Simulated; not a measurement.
Si₃N₄: do the settings matter for the field gradients?

Cell: a COD entry, its atoms then relaxed with PBE in this cell.

```cif
data_Si3N4
_symmetry_space_group_name_H-M 'P31c'
_symmetry_Int_Tables_number 159
_cell_length_a 7.7650
_cell_length_b 7.7650
_cell_length_c 5.6275
_cell_angle_alpha 90.000
_cell_angle_beta 90.000
_cell_angle_gamma 120.000
loop_
_atom_site_label
_atom_site_type_symbol
_atom_site_symmetry_multiplicity
_atom_site_Wyckoff_symbol
_atom_site_fract_x
_atom_site_fract_y
_atom_site_fract_z
Si1 Si 6 c 0.5119 0.0824 0.1925
Si7 Si 6 c 0.1676 0.2536 0.9858
N13 N 2 a 0.0000 0.0000 0.9867
N15 N 2 b 0.3333 0.6667 0.6341
N17 N 6 c 0.3442 0.9543 0.9655
N23 N 6 c 0.3187 0.3160 0.2326
```

One atom of each set is listed.

Reference run. All values are calculated (DFT, PBE, plane waves and PAW, scalar-relativistic, 420 eV cutoff, Γ-centred 4×4×5 k-points, Fermi–Dirac smearing 0.02 eV), not measured.

**Question.** The input is changed as follows: `kpoints.mp_grid.grid`: [4, 4, 5] → [1, 1, 2]. What happens to V_zz (10²¹ V/m²) and η?

**Answer.** 

```csv
site,V_zz reference,η reference,V_zz changed,η changed
Si1,1.55,0.98,1.43,0.96
Si7,0.88,0.73,-1.01,0.84
N13,-5.52,0.00,-5.75,0.00
N15,-3.81,0.00,-3.91,0.00
N17,-4.57,0.12,-4.65,0.15
N23,-4.41,0.11,-4.26,0.23
```

The largest change of V_zz along a kept axis is on N13, from -5.52 to -5.75. In per cent, |V_zz| changes by -8 on Si, -3 to +4 on N (all sites that start above 0.5, bar those whose gradient vanishes or changes sign or whose main axis turns by over 40°). On Si7 the largest principal value lies along another axis in the second run, so the two V_zz can't be compared directly. In the changed run the k-mesh is coarser than the standard one, so its values aren't converged ones.

On the reference run: The database positions were far from equilibrium, so the relaxed structure may not be the compound's real one.

Run times: of two timed runs behind this (inputs of 28 atoms), the shorter took 4.9 s of wall time and the longer 79 s, on one thread of Intel Xeon 6975P-C (Granite Rapids). Launch command: `dft run input.yaml --threads 1 --pin off --max-ram 3072MiB --backend cpu --events-out ev --progress --plain --runs-dir out`. The hosts were shared, and the program was a development build.
